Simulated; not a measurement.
**Field gradients at the nuclei in NaLaSiO₄**

The cell is a computed structure from the Materials Project (it need not be an observed phase), atoms as given.

Space group Pnma (No. 62); a = 7.1463, b = 5.5042, c = 9.6105 Å.

```
site  Wyckoff  site symmetry       x       y       z
  Na       4c            .m.  0.1687  0.2500  0.4201
  La       4c            .m.  0.4911  0.2500  0.6934
  Si       4c            .m.  0.2342  0.2500  0.0810
 O13       8d              1  0.3050  0.4963  0.1609
 O21       4c            .m.  0.0028  0.2500  0.0763
 O25       4c            .m.  0.8106  0.2500  0.5815
```

One atom of each set is listed.

Method: Kohn–Sham DFT, PBE, plane waves and PAW, scalar-relativistic, 420 eV cutoff, Γ-centred 3×4×2 k-points, Fermi–Dirac smearing 0.02 eV.

Conventions: |V_zz| ≥ |V_yy| ≥ |V_xx|, η = (V_xx − V_yy)/V_zz, C_Q = eQV_zz/h.

²³Na: I = 3/2, Q = 104.0 mb; La-139: I = 7/2, Q = 206.0 mb; ¹⁷O: I = 5/2, Q = -25.58 mb. Q values from Pyykkö, Mol. Phys. 116, 1328 (2018).

**Question.** Which values are expected at the nuclei?

**Answer.** 

```tsv
site	atoms	first shell	V_xx, V_yy, V_zz (10²¹ V/m²)	η	C_Q (MHz)
Na	4	10 O at 2.39–3.03 Å	-0.022, -0.46, 0.48	0.91	1.22
La	4	9 O at 2.46–2.97 Å	-2.23, -13.42, 15.65	0.71	78.0
Si	4	4 O at 1.64–1.65 Å	-0.088, -0.36, 0.44	0.61	–
O13	8	1 Si at 1.64 Å; also 2 La at 2.46–2.55 Å, 3 Na at 2.71–3.03 Å	-1.18, -2.72, 3.90	0.40	-2.41
O21	4	1 Si at 1.65 Å; also 1 Na at 2.39 Å, 3 La at 2.59–2.97 Å	-1.40, -2.15, 3.55	0.21	-2.19
O25	4	1 Si at 1.65 Å; also 2 La at 2.52 Å, 3 Na at 2.76–2.99 Å	-2.05, -2.06, 4.11	0.00	-2.54
```

At O13, O21 and O25 V_zz points along its bond to Si (within 4°) in each case.

Si has no stable isotope with a ground-state quadrupole moment in the table, so no C_Q is given.

Without spin–orbit coupling (the program notes it for La) the gradients can shift by some per cent, and by up to a factor of two, as the program warns.

Time and hardware: the run behind this (28 atoms in its input) needed 71 s of wall time on one thread of Arm Neoverse V1. The command was `dft run input.yaml --threads 1 --pin off --max-ram 2560MiB --backend cpu --events-out ev --progress --plain --runs-dir out`. The host was shared, and the program was a development build.
